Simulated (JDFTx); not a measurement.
Runs of JDFTx 1.7.0 (patched build) on AlAs. The structure is cubic, space group F-43m (No. 216). Conventional cell: a = 5.661 Å, b = 5.661 Å, c = 5.661 Å, α = 90.00°, β = 90.00°, γ = 90.00°. As (site symmetry -43m) has 4 Al at 2.45 Å as nearest neighbours. Al (site symmetry -43m) has 4 As at 2.45 Å as nearest neighbours. 

```tsv
task	level	potentials or basis	spin	cell	cutoff (eV)	max SCF steps	SCF threshold on the energy	solver of the electrons	band ratio of the Davidson solver	further solve for the empty bands	gap on the mesh (eV)	pressure (GPa)	V0 of scaled cells (Å³/atom)	B0 (GPa)
equation of state	LDA	PseudoDojo-SR-LDA-0.4.1-standard	off	as given	1088	100	1e-09 Ha	scf	-	-	-	-	22.24	(a)
equation of state	PBEsol	PseudoDojo-SR-PBEsol-0.4.1-standard	off	as given	1143	100	1e-09 Ha	scf	-	-	-	-	22.84	72
single point	PBE	PseudoDojo-FR-PBE-0.4-standard	SOC, no magnetisation	as given	1143	100	1e-08 Ha	scf	-	yes	1.34	2.6	-	-
relaxation of cell and atoms	PBE+D3	PseudoDojo-SR-PBE-0.5-standard	off	relaxed	1143	100	1e-09 Ha	scf	-	no	(b)	0.0	-	-
```

Alike in all rows: k mesh 8 × 8 × 8; smearing fermi-dirac 0.05 eV.

Task: Estimate the missing entries.

Result: (a) 75; (b) 1.47.

Caveats: the empty levels aren't tightly converged (some runs).

A k mesh can miss the band edges, and rows without SOC leave out spin-orbit coupling on As.

Wall times with 2 atoms in the input, where recorded: PBE single point with spin-orbit coupling, 3.1 min on one thread of Intel Xeon 6975P-C (Granite Rapids); PBE+D3 cell relaxation, 3.3 min on one thread of Intel Xeon Platinum 8375C (Ice Lake). Launch command: `jdftx -c 1 -i AlAs.in -o AlAs.out`. This isn't a like-for-like benchmark. The hosts were shared with other jobs.
